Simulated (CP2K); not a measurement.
## InP under changes of volume

One of the cells (25.728 Å³/atom); the others are scaled copies at fixed shape and fractional positions:

```
In P
1.0
     4.16811    0.00000    0.00000
    -2.08406    3.60969    0.00000
     0.00000    0.00000    6.83999
In P
2 2
Direct
  0.33333 0.66667 0.00020
  0.66667 0.33333 0.50020
  0.33333 0.66667 0.37480
  0.66667 0.33333 0.87480
```

Measurements of this composition are mostly on another form, of space group No. 216.

* Program: CP2K 2026.2
* Functional: PBE
* Potentials or basis: POTENTIAL_UZH In GTH-PBE-q13, P GTH-PBE-q5; TZVP-MOLOPT-PBE-GTH basis
* Density cutoff: 6123 eV
* k mesh: 7 × 7 × 4
* Occupations: fermi-dirac, width 0.05 eV
* Spin: no spin polarisation

```tsv
volume (Å³/atom)	energy over the lowest point (meV/atom)	pressure (GPa)	gap on the mesh (eV)	largest force (eV/Å)
24.184	50.53	7.2	0.97	0.020
24.699	30.39	5.4	0.85	0.014
25.213	15.81	3.7	0.73	0.009
25.728	6.22	2.3	0.62	0.004
26.242	1.10	0.9	0.51	0.001
26.757	0.00	-0.2	0.40	0.005
27.272	?	?	?	?
```

Task: What does the run at 27.272 Å³/atom give?

Result: Energy over the lowest point 2.45 meV/atom; pressure -1.3 GPa; gap on the mesh 0.30 eV; largest force 0.009 eV/Å.

Worked out: A Birch-Murnaghan fit of order 3 (a polynomial in V^(-2/3)) to the other rows has its minimum at 26.65 Å³/atom with B0 = V·E''(V) = 60 GPa and B' = 4.5 at fixed shape and positions, which overstates the stiffness. It gives 2.52 meV/atom at 27.272 Å³/atom, against the run's 2.45, and -dE/dV = -1.3 GPa, against -1.3. A straight line through the other rows of the gap, of slope -5.63 eV per unit of ln V (its deformation potential), extrapolates to 0.29 eV, against the run's 0.30.

Energies are extrapolated to zero smearing.

Caveats: spin-orbit coupling is left out, which moves the levels of the heavy elements; the basis of atomic orbitals isn't converged, which shifts pressures, moduli and gaps.

Run times: 7 timed runs behind this (PBE single point; inputs of 4 atoms) took 51 to 81 s of wall time each (median 63 s), on one thread of Arm Neoverse V1. Launch command: `OMP_NUM_THREADS=1 cp2k.psmp -i inp_eos.inp -o inp_eos.out`. The hosts were shared, so the times are rough.
